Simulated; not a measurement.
SnIr: levels along high-symmetry lines

```yaml
crystal:
  lattice:
    - [3.98000, 0.00000, 0.00000]
    - [-1.99000, 3.44678, 0.00000]
    - [0.00000, 0.00000, 5.63000]
  atoms:
    - { symbol: Sn, position: [0.33333, 0.66667, 0.25000] }
    - { symbol: Sn, position: [0.66667, 0.33333, 0.75000] }
    - { symbol: Ir, position: [0.00000, 0.00000, 0.00000] }
    - { symbol: Ir, position: [0.00000, 0.00000, 0.50000] }
```

Atom numbers follow the list: Sn1, Sn2, Ir3, Ir4.

The cell is COD entry 1538816, as deposited and not checked against the literature; nothing was relaxed. It differs from other determinations.

Spin–orbit coupling is left out, though it moves levels of the heavy atoms by tenths of an eV or more.

Theory: DFT, PBEsol, all-electron LAPW, scalar-relativistic.

Settings: a Γ-centred 11×11×7 k mesh, Fermi–Dirac smearing of 0.05 eV, basis error target 1 meV/atom, no spin polarisation.

Points in fractions of the reciprocal vectors of this cell: Γ (0, 0, 0), M (0.5, 0, 0), K (0.333, 0.333, 0), A (0, 0, 0.5), L (0.5, 0, 0.5), H (0.333, 0.333, 0.5). The path runs Γ–M–K–Γ–A–L–H–A–L. Energies are in eV from the Fermi level; (×n) counts levels within 4 meV of each other, which need not be degenerate by symmetry.

**Question.** Is there a gap?

**Answer.** none: bands cross the Fermi level, a metal.

**Question.** List the levels between -5 and 5 eV at the symmetry points.

**Answer.** 
Γ: -4.22 (×2), -4.21, -2.74 (×2), -1.90 (×2), -0.48 (×2), 2.66, 2.85 (×2), 4.83
M: -4.19, -3.95, -3.78, -1.74, -1.70, -1.69, -1.50, -1.27, -0.87, -0.73, -0.57, -0.43, 2.93, 3.84
K: -4.59 (×2), -2.97 (×2), -2.82, -1.19 (×2), -0.97, -0.61 (×2), -0.54, 1.69 (×2), 3.70 (×2), 4.36
A: -3.21 (×4), -3.15 (×2), -1.93 (×4), 1.61 (×2)
L: -3.18 (×2), -2.97 (×2), -1.55 (×2), -1.40 (×2), -1.25 (×2), 2.87 (×2), 4.97 (×2)
H: -4.52 (×2), -4.28 (×2), -3.01 (×2), -1.85 (×2), -1.83 (×2), 0.22 (×2), 0.36 (×2)

The run behind this (4 atoms in its input) needed 4.3 min of wall time on one thread of Arm Neoverse V2, with a peak memory of 0.97 GiB. The command was `dft run input.yaml --threads 1 --pin off --max-ram 4096MiB --backend cpu --events-out ev --progress --plain --runs-dir out`. The host was shared, so the time is rough. The program was a development build.
